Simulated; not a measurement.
Runs of the program on WSeS. The cell holds a slab with vacuum, 6 atoms: a = 3.248 Å, b = 3.248 Å, c = 22.773 Å, α = 90.00°, β = 90.00°, γ = 120.00°.

```tsv
task	level	cell	cutoff (eV)	points for each segment of the path	gap on the mesh (eV)	relaxed volume (Å³/atom)	largest force (eV/Å)
relaxation of cell and atoms	PBE	relaxed	420	-	(a)	35.29	-
relaxation of cell and atoms	LDA	relaxed	420	-	1.06	32.06	-
relaxation of cell and atoms	PBEsol	relaxed	420	-	(c)	33.39	0.01
band structure	r2SCAN	as given	500	14	(b)	-	0.03
```

Alike in all rows: potentials or basis built-in PAW; no spin polarisation; k mesh 9 × 9 × 2; smearing fermi-dirac 0.05 eV.

Question: Fill in the values left out.

Answer: (a) 0.76; (b) 0.88; (c) 0.99.

Caveats: spin-orbit coupling is left out, which moves the levels of the heavy elements; odd divisions of the mesh miss points on the zone boundary, where band edges often lie, so the gap on the mesh can be too wide (some runs); the plane-wave basis is chosen anew once the cell has moved, so the energies of steps on either side of that aren't comparable (some runs); the PAW data sets come from PBE, with cores solved anew for the run's functional, which leaves a small shift of forces and pressure (some runs).

A k mesh can miss the band edges, and the runs leave out spin-orbit coupling on Se, W.

Wall times with 6 atoms in the input: PBEsol cell relaxation, 95 s; LDA cell relaxation, 1.9 min; PBE cell relaxation, 1.9 min; r2SCAN band structure, 2.2 min. They ran on 2 threads of Intel Xeon at 2.7 GHz. This isn't a like-for-like benchmark. The hosts were shared with other jobs. The program was a development build.
